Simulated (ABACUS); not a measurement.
# Si (P6/mmm) in ABACUS: notebook

One crystal, Si, is run at these levels: PBE; tasks: relaxation of cell and atoms.

All numbers are computed with ABACUS 3.10.1; they aren't measurements. Logs are shortened: lines on timing, memory, paths and dates and some standing lists are left out, and cuts for length are marked.

**1. The structure**

The structure is hexagonal, space group P6/mmm (No. 191). Conventional cell: a = 2.621 Å, b = 2.621 Å, c = 2.466 Å, α = 90.00°, β = 90.00°, γ = 120.00°. Si (site symmetry 6/mmm) has 8 Si at 2.47 to 2.62 Å as nearest neighbours.

This isn't the form of Si at room conditions, which is diamond.

**2. Relaxation of cell and atoms, PBE**

run_abacus.py reads:

```python
"""ABACUS run from a structure file: ASE reads it, the script writes STRU, KPT and INPUT."""
import re
import subprocess
import spglib
from ase import Atoms
from ase.io import read
from ase.units import Bohr

atoms = read("Si.cif")
cell, frac, numbers = spglib.standardize_cell((atoms.cell[:], atoms.get_scaled_positions(), atoms.numbers), to_primitive=True, symprec=1e-4)
atoms = Atoms(numbers=numbers, cell=cell, scaled_positions=frac, pbc=True)  # the primitive cell
atoms = atoms[(-atoms.numbers).argsort(kind="stable")]  # ABACUS lists atoms element by element
pseudo = {'Si': 'Si.upf'}
orbital = {}
magmoms = None
kmesh = [8, 8, 8]
params = {
    'suffix': 'Si',
    'calculation': 'cell-relax',
    'basis_type': 'pw',
    'pseudo_dir': './',
    'symmetry': 1,
    'dft_functional': 'pbe',
    'ecutwfc': 36,
    'pseudo_rcut': 7,
    'nspin': 1,
    'nbands': 6,
    'ks_solver': 'dav',
    'smearing_method': 'fd',
    'smearing_sigma': 0.00367493,
    'scf_thr': 1e-08,
    'scf_nmax': 100,
    'mixing_type': 'broyden',
    'mixing_beta': 0.7,
    'cal_force': 1,
    'cal_stress': 1,
    'relax_nmax': 60,
    'force_thr_ev': 0.02,
    'relax_method': 'cg',
    'out_stru': 1,
    'stress_thr': 0.2,
    'fixed_axes': 'volume',
    'kpar': 4,
}

symbols = atoms.get_chemical_symbols()
elements = list(dict.fromkeys(symbols))
lines = ["ATOMIC_SPECIES"] + [f"{e} {atoms.get_masses()[symbols.index(e)]:.4f} {pseudo[e]}" for e in elements]
if orbital:
    lines += ["", "NUMERICAL_ORBITAL"] + [orbital[e] for e in elements]
lines += ["", "LATTICE_CONSTANT", f"{1 / Bohr:.10f}", "", "LATTICE_VECTORS"]
lines += [" ".join(f"{x:.10f}" for x in v) for v in atoms.cell]
lines += ["", "ATOMIC_POSITIONS", "Direct"]
for e in elements:
    lines += ["", e, "0.0", str(symbols.count(e))]
    for i, p in enumerate(atoms.get_scaled_positions(wrap=False)):
        if symbols[i] == e:
            mag = "" if magmoms is None else " mag " + " ".join(str(x) for x in (magmoms[i] if isinstance(magmoms[i], list) else [magmoms[i]]))
            lines.append(" ".join(f"{x:.10f}" for x in p) + " 1 1 1" + mag)
open("STRU", "w").write("\n".join(lines) + "\n")
open("KPT", "w").write("K_POINTS\n0\nGamma\n%d %d %d 0 0 0\n" % tuple(kmesh))
open("INPUT", "w").write("INPUT_PARAMETERS\n" + "".join(f"{k:<20s}{v}\n" for k, v in params.items()))

done = subprocess.run(['mpirun', '-np', '4', 'abacus'])
if done.returncode:
    raise SystemExit(done.returncode)
log = open("OUT.Si/running_cell-relax.log").read()
print("final energy (eV):", re.findall(r"FINAL_ETOT_IS (\S+)", log))
```

Si.cif reads:

```cif
data_Si
_cell_length_a 2.62054281
_cell_length_b 2.62054281
_cell_length_c 2.46635439
_cell_angle_alpha 90.00000000
_cell_angle_beta 90.00000000
_cell_angle_gamma 120.00000000
_space_group_name_H-M_alt 'P6/mmm'
_space_group_name_Hall '-P 6 2'
_space_group_IT_number 191
loop_
_space_group_symop_operation_xyz
'x,y,z'
'-x,-y,-z'
'x-y,x,z'
'-x+y,-x,-z'
'-y,x-y,z'
'y,-x+y,-z'
'-x,-y,z'
'x,y,-z'
'-x+y,-x,z'
'x-y,x,-z'
'y,-x+y,z'
'-y,x-y,-z'
'-y,-x,-z'
'y,x,z'
'-x,-x+y,-z'
'x,x-y,z'
'-x+y,y,-z'
'x-y,-y,z'
'y,x,-z'
'-y,-x,z'
'x,x-y,-z'
'-x,-x+y,z'
'x-y,-y,-z'
'-x+y,y,z'
loop_
_atom_site_label
_atom_site_type_symbol
_atom_site_symmetry_multiplicity
_atom_site_Wyckoff_symbol
_atom_site_fract_x
_atom_site_fract_y
_atom_site_fract_z
_atom_site_occupancy
Si1 Si 1 a 0.0000000000 0.0000000000 0.0000000000 1
```

Potentials or basis: PseudoDojo NC SR 0.4.1 PBE standard, plane waves.

Started as:

```bash
$ OMP_NUM_THREADS=1 python run_abacus.py > log
```

running log:

```text
ABACUS v3.10.1

               Atomic-orbital Based Ab-initio Computation at UStc

 ------------------------------------------------------------------------------------

 READING GENERAL INFORMATION
                           global_out_dir = OUT.Si/
                           global_in_card = INPUT
                               pseudo_dir = ./
                              orbital_dir =
                                    DSIZE = 4
                                    GSIZE = 1

 READING UNITCELL INFORMATION
                                    ntype = 1
                  lattice constant (Bohr) = 1.88973
              lattice constant (Angstrom) = 1

 READING ATOM TYPE 1
                               atom label = Si
                      L=0, number of zeta = 1
                      L=1, number of zeta = 1
                      L=2, number of zeta = 1
             number of atom for this type = 1

                        TOTAL ATOM NUMBER = 1
DIRECT COORDINATES
    atom                   x                   y                   z     mag                  vx                  vy                  vz
taud_Si1            0.0000000000        0.0000000000        0.0000000000  0.0000        0.0000000000        0.0000000000        0.0000000000

                          Volume (Bohr^3) = 98.9841
                             Volume (A^3) = 14.6679

 Lattice vectors: (Cartesian coordinate: in unit of a_0)
             +2.62054                  +0                  +0
             -1.31027            +2.26946                  +0
                   +0                  +0            +2.46635
 Reciprocal vectors: (Cartesian coordinate: in unit of 2 pi/a_0)
              +0.3816           +0.220317                  -0
                   -0           +0.440634                  -0
                   +0                  -0           +0.405457
 The esolver type has been set to : ksdft_pw

                PAO radial cut off (Bohr) = 7

 Read in pseudopotential file is Si.upf
                     pseudopotential type = NC
          exchange-correlation functional = PBE
                 nonlocal core correction = 1
                        valence electrons = 4
                                     lmax = 2
                           number of zeta = 2
                     number of projectors = 6
                           L of projector = 0
                           L of projector = 0
                           L of projector = 1
                           L of projector = 1
                           L of projector = 2
                           L of projector = 2
     initial pseudo atomic orbital number = 4

 SETUP THE ELECTRONS NUMBER
            electron number of element Si = 4
      total electron number of element Si = 4
            AUTOSET number of electrons:  = 4
                           occupied bands = 2
                                   NBANDS = 6
                                   NLOCAL = 9

 SETUP THE PLANE WAVE BASIS
 energy cutoff for charge/potential (unit:Ry) = 144
            fft grid for charge/potential = [ 20, 20, 18 ]
                        fft grid division = [ 1, 1, 1 ]
        big fft grid for charge/potential = [ 20, 20, 18 ]
                                     nbxx = 7200
                                     nrxx = 7200

 SETUP PLANE WAVES FOR CHARGE/POTENTIAL
                    number of plane waves = 2873
                         number of sticks = 253

 PARALLEL PW FOR CHARGE/POTENTIAL
     PROC   COLUMNS(POT)             PW
        1            253           2873
 --------------- sum -------------------
        1            253           2873
                            number of |g| = 177
                                  max |g| = 13.0086
                                  min |g| = 0

----------- Double Check Mixing Parameters Begin ------------
mixing_type: broyden
mixing_beta: 0.7
mixing_gg0: 1
mixing_gg0_min: 0.1
mixing_ndim: 8
----------- Double Check Mixing Parameters End ------------

 LATTICE VECTORS: (CARTESIAN COORDINATE: IN UNIT OF A0)
             +2.62054                  +0                  +0
             -1.31027            +2.26946                  +0
                   +0                  +0            +2.46635
                       right hand lattice = 1
                                   NORM_A = 2.62054
                                   NORM_B = 2.62054
                                   NORM_C = 2.46635
                           ALPHA (DEGREE) = 90
                           BETA  (DEGREE) = 90
                           GAMMA (DEGREE) = 120

 The lattice vectors have been changed (STRU_SIMPLE.cif)

(for optimal symmetric configuration:)
                             BRAVAIS TYPE = 4
                     BRAVAIS LATTICE NAME = 04. Hexagonal cell
                                    ibrav = 4
                                    IBRAV = 4
                                  BRAVAIS = HEXAGONAL CELL
                       LATTICE CONSTANT A = 2.62054
                                C/A RATIO = 0.941162
Original cell was already a primitive cell.
                        ROTATION MATRICES = 24
              PURE POINT GROUP OPERATIONS = 24
                   SPACE GROUP OPERATIONS = 24
                                       C2 = 7
                                       C3 = 2
                                       C4 = 0
                                       C6 = 2
                                       S1 = 7
                                       S3 = 2
                                       S4 = 0
                                       S6 = 2
                              POINT GROUP = D_6h
                                       C2 = 7
                                       C3 = 2
                                       C4 = 0
                                       C6 = 2
                                       S1 = 7
                                       S3 = 2
                                       S4 = 0
                                       S6 = 2
               POINT GROUP IN SPACE GROUP = D_6h

 SETUP K-POINTS
                                    nspin = 1
                   Input type of k points = Monkhorst-Pack(Gamma)
                                   nkstot = 512
                       right hand lattice = 1
(for reciprocal lattice: )
                             BRAVAIS TYPE = 4
                     BRAVAIS LATTICE NAME = 04. Hexagonal cell
                                    ibrav = 4
                       right hand lattice = 1
(for k-lattice: )
                             BRAVAIS TYPE = 4
                     BRAVAIS LATTICE NAME = 04. Hexagonal cell
                                    ibrav = 4
                       right hand lattice = 1
                        ROTATION MATRICES = 24
                               nkstot_ibz = 50
K-POINTS REDUCTION ACCORDING TO SYMMETRY
     IBZ    DIRECT_X    DIRECT_Y    DIRECT_Z  WEIGHT  ibz2bz
       1  0.00000000  0.00000000  0.00000000  0.0020       0
       2 -0.12500000  0.12500000  0.00000000  0.0117       1
       3 -0.25000000  0.25000000  0.00000000  0.0117       2
       4 -0.37500000  0.37500000  0.00000000  0.0117       3
       5  0.50000000  0.50000000  0.00000000  0.0059       4
       6 -0.12500000  0.25000000  0.00000000  0.0117       9
[... 22 lines left out ...]
      29  0.50000000  0.25000000  0.25000000  0.0234     146
      30  0.37500000  0.37500000  0.25000000  0.0234     147
[... 20 further k points ...]

                               nkstot now = 50
[... K-POINTS DIRECT COORDINATES: 50 rows ...]

           k-point number in this process = 13
       minimum distributed K point number = 12
[... stars of the k points ...]

[... K-POINTS CARTESIAN COORDINATES: 13 rows ...]

[... K-POINTS DIRECT COORDINATES: 13 rows ...]

 SETUP PLANE WAVES FOR WAVE FUNCTIONS
     energy cutoff for wavefunc (unit:Ry) = 36
              fft grid for wave functions = [ 20, 20, 18 ]
                    number of plane waves = 647
                         number of sticks = 85

 PARALLEL PW FOR WAVE FUNCTIONS
     PROC   COLUMNS(POT)             PW
        1             85            647
 --------------- sum -------------------
        1             85            647

 SETUP NONLOCAL PSEUDOPOTENTIALS IN PLANE WAVE BASIS
 Si non-local projectors:
 projector 1 L=0
 projector 2 L=0
 projector 3 L=1
 projector 4 L=1
 projector 5 L=2
 projector 6 L=2
      TOTAL NUMBER OF NONLOCAL PROJECTORS = 18

 Init Non-Local PseudoPotential table :
 Init Non-Local-Pseudopotential done.

                                     npwx = 381

 Make real space PAO into reciprocal space.
       max mesh points in Pseudopotential = 701
     dq(describe PAO in reciprocal space) = 0.01
                                    max q = 1208

 number of pseudo atomic orbitals for Si is 2
WARNING: norm of atomic wavefunction # 1 of atomic type Si is 0.999875, renormalized
WARNING: norm of atomic wavefunction # 2 of atomic type Si is 0.996128, renormalized

 -------------------------------------------
 STEP OF RELAXATION : 1
 -------------------------------------------
                                 init_chg = atomic

 PW ALGORITHM --------------- ION=   1  ELEC=   1--------------------------------
 Notice: Threshold on eigenvalues was too large.
 hsover_error=0.04 > DRHO=0.00452546
 Origin diag ethr = 0.01
 New diag ethr = 0.000113137

 Density error is 0.00447047513
                          Error Threshold = 0.000113136571529
----------------------------------------------------------
     Energy           Rydberg                 eV
----------------------------------------------------------
 E_KohnSham     -8.4399428309        -114.8313132939
 E_Harris       -8.4274770264        -114.6617073231
 E_Fermi        0.7429513823         10.1083721368
----------------------------------------------------------

 PW ALGORITHM --------------- ION=   1  ELEC=   2--------------------------------

 Density error is 0.000482866152034
                          Error Threshold = 0.00011176187825
----------------------------------------------------------
     Energy           Rydberg                 eV
----------------------------------------------------------
 E_KohnSham     -8.4399772249        -114.8317812494
 E_Harris       -8.4352406923        -114.7673374167
 E_Fermi        0.7415119263         10.0887873325
----------------------------------------------------------

 PW ALGORITHM --------------- ION=   1  ELEC=   3--------------------------------
[... 487 lines left out ...]
------------------------------------------------------------------------------------------
 TOTAL-FORCE (eV/Angstrom)
------------------------------------------------------------------------------------------
                       Si1         0.0000000000         0.0000000000         0.0000000000
------------------------------------------------------------------------------------------

----------------------------------------------------------------
 TOTAL-STRESS (KBAR)
----------------------------------------------------------------
        35.9971265700        -0.0000000000        -0.0000000000
         0.0000000000        35.9971265689         0.0000000000
        -0.0000000000         0.0000000000        35.8745951755
----------------------------------------------------------------
 TOTAL-PRESSURE: 35.956283 KBAR

 Largest gradient in force is 0.000000 eV/A.
 Threshold is 0.020000 eV/A.

 Largest gradient in stress is 0.081688 kbar.
 Threshold is 0.200000 kbar.

 Relaxation is converged!

 --------------------------------------------
 !FINAL_ETOT_IS -114.8369343533896796 eV
 --------------------------------------------
```

Run time: 4.5 s. Hardware: 4 MPI ranks of Intel Xeon Platinum 8259CL at 2.50GHz (Skylake/Cascade Lake), shared host; peak memory 0.36 GiB.

Results:

```
Free energy               : -114.8369 eV
Energy gained by relaxing : 5.0 meV/atom
Ionic steps               : 5
Pressure after relaxing   : 3.6 GPa
Band gap on the k mesh    : none (metal or under the smearing width)
```

Step by step:
```tsv
step	energy change (eV)	largest force (eV/Å)	pressure (GPa)	volume (Å³)
1	0.0000	0.0000	3.42	14.67
2	-0.0046	0.0000	3.62	14.67
3	-0.0050	0.0000	3.60	14.67
4	-0.0050	0.0000	3.59	14.67
5	-0.0050	0.0000	3.60	14.67
```

Final structure:
```yaml
crystal:
  lattice:
    - [2.63982, 0.00000, 0.00000]
    - [-1.31991, 2.28615, 0.00000]
    - [0.00000, 0.00000, 2.43047]
  atoms:
    - { symbol: Si, position: [0.00000, 0.00000, 0.00000] }
```

Caveat: the volume was held while the shape relaxed.

[end of part 1 of 2]
